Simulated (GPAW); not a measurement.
# EuS (Fm-3m) in GPAW: equation of state

How stiff is EuS in PBE, and what volume does it want? The cell is scaled to several volumes.

Program: GPAW 26.7.0. These are calculated values, not measurements. Logs are shortened: lines on timing, memory, paths and dates and some standing lists are left out, and cuts for length are marked. The log counts tension as positive stress, the text compression.

**Experimental background.**

From “Crystal-field mediated electronic transitions of EuS up to 35 GPa”, 2022, pmc:8786971, for a bulk crystal of EuS: bulk modulus 61.5 ± 0.5 GPa.

How close the calculation comes is told below.

### Step 1. Starting point

The structure is cubic, space group Fm-3m (No. 225). The conventional cell has a = 5.957 Å, b = 5.957 Å, c = 5.957 Å, α = 90.00°, β = 90.00°, γ = 90.00°. Eu (site symmetry m-3m) has 6 S at 2.98 Å as nearest neighbours. S (site symmetry m-3m) is surrounded by 6 Eu at 2.98 Å.

### Step 2. Equation of state, PBE, collinear spin, ferromagnetic start

Input file run.py:

```python
from ase.eos import EquationOfState
from ase.io import Trajectory, read
from ase.units import GPa
from gpaw import GPAW, PW

atoms = read('POSCAR')
atoms.set_initial_magnetic_moments([7.0, 0.0])

traj = Trajectory('eos.traj', 'w')
volumes, energies = [], []
for x in [0.94, 0.96, 0.98, 1.0, 1.02, 1.04, 1.06]:
    a = atoms.copy()
    a.set_cell(atoms.cell * x**(1 / 3), scale_atoms=True)
    calc = GPAW(mode=PW(800),
                xc='PBE',
                kpts={'size': (8, 8, 8), 'gamma': True},
                occupations={'name': 'fermi-dirac', 'width': 0.05},
                nbands=25,
                convergence={'density': 1e-05, 'energy': 1e-05},
                maxiter=150,
                txt=f'eos-{x:.2f}.txt')
    a.calc = calc
    energies.append(a.get_potential_energy(force_consistent=True))
    volumes.append(a.get_volume())
    p = -a.get_stress()[:3].mean() / GPa
    calc.write(f'eos-{x:.2f}.gpw')
    traj.write(a)
    print(f'{x:.2f} {volumes[-1]:10.4f} A^3 {energies[-1]:14.6f} eV {p:9.3f} GPa', flush=True)

v0, e0, B = EquationOfState(volumes, energies, eos='birchmurnaghan').fit()
print(f'V0 = {v0:.4f} A^3, E0 = {e0:.6f} eV, B0 = {B / GPa:.2f} GPa')
```

Input file POSCAR:

```
EuS
1.0
    0.0000000000      2.9785000000      2.9785000000
    2.9785000000      0.0000000000      2.9785000000
    2.9785000000      2.9785000000      0.0000000000
Eu S
1 1
Direct
    0.0000000000      0.0000000000      0.0000000000
    0.5000000000      0.5000000000      0.5000000000
```

Potentials or basis: GPAW PAW data sets (gpaw-data 1.2.1), pw.

Run with:

```sh
$ OMP_NUM_THREADS=1 python run.py
```

The program printed:

```text
__  _  _
 | _ |_)|_||  |
 |__||  | ||/\| - 26.7.0

Input parameters:
  mode=PW(ecut=800.0),
  convergence={'density': 1e-05, 'energy': 1e-05},
  kpts=MonkhorstPack(size=(8, 8, 8), gamma=True),
  maxiter=150,
  nbands=25,
  occupations=Occupations(name='fermi-dirac', width=0.05),
  xc=XC(name='PBE')

Diagonalizing LCAO Hamiltonian
Converting LCAO to pw mode

                S

       Eu

Atoms  # Å, Bohr magnetons
|   | symbol |        x |        y |        z |    initial magnetic moments |
|---|--------|----------|----------|----------|-----------------------------|
| 0 |     Eu | 0.000000 | 0.000000 | 0.000000 | ( 0.0000,  0.0000,  7.0000) |
| 1 |      S | 2.917697 | 2.917697 | 2.917697 | ( 0.0000,  0.0000,  0.0000) |

Unit cell  # Å
| periodic |        x |        y |        z |  lengths |    angles |
|----------|----------|----------|----------|----------|-----------|
|      yes | 0.000000 | 2.917697 | 2.917697 | 4.126247 | 60.000000 |
|      yes | 2.917697 | 0.000000 | 2.917697 | 4.126247 | 60.000000 |
|      yes | 2.917697 | 2.917697 | 0.000000 | 4.126247 | 60.000000 |

Number of symmetries: 48
[... 51 lines left out ...]

BZ-sampling:
  Number of BZ points: 512
  Number of IBZ points: 29

  Monkhorst-Pack size: [8, 8, 8]
  Monkhorst-Pack shift: [0.0625, 0.0625, 0.0625]

K-points  # in reciprocal-cell coordinates
|     |                                coordinates |     weight |
|-----|--------------------------------------------|------------|
|   0 | (  0.00000000,   0.00000000,   0.00000000) | 0.00195312 |
|   1 | (  0.12500000,   0.12500000,   0.00000000) | 0.01171875 |
|   2 | (  0.12500000,   0.12500000,   0.12500000) | 0.01562500 |
|   3 | (  0.25000000,   0.12500000,   0.12500000) | 0.02343750 |
|   4 | (  0.25000000,   0.25000000,   0.00000000) | 0.01171875 |
|   5 | (  0.25000000,   0.25000000,   0.12500000) | 0.04687500 |
|   6 | (  0.25000000,   0.25000000,   0.25000000) | 0.01562500 |
|   7 | (  0.37500000,   0.25000000,  -0.37500000) | 0.04687500 |
|   8 | (  0.37500000,   0.25000000,   0.12500000) | 0.04687500 |
|   9 | (  0.37500000,   0.25000000,   0.25000000) | 0.04687500 |
| ... |                                            |            |
|  28 | (  0.50000000,   0.50000000,   0.50000000) | 0.00781250 |

Plane wave coefficients: 2637
Cutoff: 800.0 eV

Spin-components: 2 (collinear spins)
Bands:           25
Projectors:      13
Spin-degeneracy: 1
Datatype:        complex128

Parallelization:
  kpt:    1
  domain: 1
  band:   1

Density:
  Valence electrons: 23.0
  Components: 2
  Grid points: [27 27 27]
  Charge: 0.0  # |e|

Potential:
  Grid points: [27 27 27]

species:
  Eu:
    name:    Europium
    Z:       63.0
    valence: 17
    core:    46
    charge:  0.0  # [|e|]
    compensation charges:
      type: gauss
      rc: 0.35  # [Å]
      lmax: 2
    cutoffs:
      filter: 1.17  # [Å]
      core: 1.91  # [Å]
    projectors
    | kind |    occ | energy [eV] | rcut [Å] |
    |------|--------|-------------|----------|
    |   5s |  2.000 |     -44.666 |    1.164 |
    |   6s |  2.000 |      -3.623 |    1.164 |
    |   5p |  6.000 |     -23.775 |    1.164 |
    |   6p |  0.000 |      -1.197 |    1.164 |
    |   5d |  0.000 |      -1.557 |    1.164 |
    |   4f |  7.000 |      -2.712 |    1.164 |
    |    d |        |      25.654 |    1.164 |
    |    f |        |      24.500 |    1.164 |

    Using partial waves for Eu as LCAO basis

  S:
    name:    Sulfur
    Z:       16.0
    valence: 6
    core:    10
    charge:  0.0  # [|e|]
    compensation charges:
      type: gauss
      rc: 0.24  # [Å]
      lmax: 2
    cutoffs:
      filter: 1.77  # [Å]
      core: 1.66  # [Å]
    projectors
    | kind |    occ | energy [eV] | rcut [Å] |
    |------|--------|-------------|----------|
    |   3s |  2.000 |     -17.254 |    0.974 |
    |   3p |  4.000 |      -7.008 |    0.979 |
    |    s |        |       9.957 |    0.974 |
    |    p |        |      20.203 |    0.979 |
    |    d |        |       0.000 |    0.900 |

    Using partial waves for S as LCAO basis

Reference energy: -305938.431509  # eV

eigensolver:
  PPCG
  Converge bands: occupied
  niter=2

density mixing:
  MSR1-Mixer
  Pratt-step length: 0.05
  Maximum mixing coefficient: 0.75
  Old densities: 10
  SVD Regularization: 0.005
  Good broyden scale: 1.0
  Trust region scale: 1.0
  Backstep threshold: 4.0
  History deletion threshold: 6.0
  Fourier metric: weight=20.0, sigma=0.015

occupation numbers:
  Fermi-Dirac:
    width: 0.0500  # eV

poisson solver:
  ecut: 6400.0  # eV

xc functional:
  name: PBE with 2 nearest neighbor stencil

convergence criteria:
- Maximum integral of absolute [dens]ity change: 1e-05 electrons / valence electron
- Maximum [total energy] change in last 3 cyles: 1e-05 eV / valence electron
- Maximum integral of absolute [eigenst]ate change: 4e-08 eV^2 / valence electron
maximum number of iterations: 150

SCF iterations
|iter     | |      energy | eigst |  dens |  magmom |
|---------|-|-------------|-------|-------|---------|
|iter:   1| |  -19.576556 | -0.40 |       |  +7.0100|
|iter:   2| |  -18.628321 | -1.55 | -0.80 |  +6.9602|
|iter:   3| |  -18.445947 | -2.21 | -1.14 |  +6.9390|
|iter:   4| |  -18.400452 | -1.83 | -1.32 |  +6.9182|
|iter:   5| |  -18.381581 | -3.42 | -1.40 |  +6.9141|
|iter:   6| |  -18.361474 | -2.67 | -1.51 |  +6.9131|
|iter:   7| |  -18.371004 | -3.14 | -1.95 |  +6.9414|
|iter:   8| |  -18.365768 | -3.42 | -1.89 |  +6.9534|
|iter:   9| |  -18.366054 | -4.33 | -2.48 |  +6.9593|
|iter:  10| |  -18.366189 | -5.81 | -3.11 |  +6.9609|
|iter:  11| |  -18.366187c| -5.85 | -3.24 |  +6.9623|
|iter:  12| |  -18.366183c| -7.35 | -3.89 |  +6.9630|
|iter:  13| |  -18.366186c| -7.78c| -4.25 |  +6.9638|
|iter:  14| |  -18.366186c| -8.70c| -5.33c|  +6.9638|

Converged in 14 steps
Energy contributions relative to reference atoms: (reference = -305938.431509)

Energy contributions:
  Kinetic:          14.471353
  Coulomb:         -13.763662
  Zero:              0.238668
  External:          0.000000
  Xc:              -19.306988
  Entropy:          -0.011114
  Spinorbit:         0.000000
  ----------------------------
  Free energy:     -18.371743
  Extrapolated:    -18.366186

dipole moment: (-32.411695, -32.411695, -32.411695)  # |e|*Ang

Total magnetic moment: (0.000000, 0.000000, 6.963826)

Local magnetic moments
|        x |        y |         z |
|----------|----------|-----------|
| 0.000000 | 0.000000 |  6.584784 |  # Eu   0
| 0.000000 | 0.000000 | -0.060088 |  # S    1

Fermi level: 8.669
Eigenvalues  # (at kpt = [0.000, 0.000, 0.000])
| band index |      eig [eV] | occ [0-1] |      eig [eV] | occ [0-1] |
|------------|---------------|-----------|---------------|-----------|
|          0 |       -32.726 |     1.000 |       -29.656 |     1.000 |
|        ... |               |           |               |           |
|          2 |       -11.420 |     1.000 |        -9.127 |     1.000 |
|          3 |       -11.420 |     1.000 |        -9.127 |     1.000 |
|          4 |        -4.985 |     1.000 |        -4.961 |     1.000 |
|          5 |         5.860 |     1.000 |         6.043 |     1.000 |
|          6 |         5.860 |     1.000 |         6.043 |     1.000 |
|          7 |         5.860 |     1.000 |         6.043 |     1.000 |
[... 8 lines left out ...]
|         16 |         9.706 |     0.000 |        13.131 |     0.000 |
|         17 |         9.706 |     0.000 |        13.131 |     0.000 |
|        ... |               |           |               |           |
|         24 |        21.709 |     0.000 |        22.460 |     0.000 |

No gap
No difference between direct/indirect transitions

Stress tensor  # eV/Ang^3
|         x |         y |         z |
|-----------|-----------|-----------|
| -0.003514 | -0.000000 | -0.000000 |
| -0.000000 | -0.003514 |  0.000000 |
| -0.000000 |  0.000000 | -0.003514 |

# Writing to eos-0.94.gpw (mode='')
```

Run time: 14 min. Hardware: 1 thread of Arm Neoverse V1, shared host; peak memory 0.58 GiB.

Results:

| Property | Result |
| --- | --- |
| Equilibrium volume | 25.13 Å³/atom |
| Bulk modulus | 52 GPa |
| Pressure derivative of the bulk modulus | 4.2 |

Energy against volume, from the lowest point:
```tsv
volume (Å³/atom)	energy (meV/atom)
24.838	0.18
25.367	0.00
25.895	3.25
26.424	9.58
26.952	18.66
27.481	30.20
28.009	43.98
```

Caveat: one-centre terms of the f shell are cut off; spin-orbit coupling is left out, which moves the levels of the heavy elements; without U or exact exchange the f levels are misplaced, which can close gaps and shift moments and volumes.

### Step 3. Against experiment

Step 2. Measured bulk modulus of EuS: 61.5 GPa (quoted in “Crystal-field mediated electronic transitions of EuS up to 35 GPa”, 2022, pmc:8786971). This calculation gives 52 GPa (-15.7 %). The fit is for a static lattice scaled at fixed shape and fixed fractional positions.
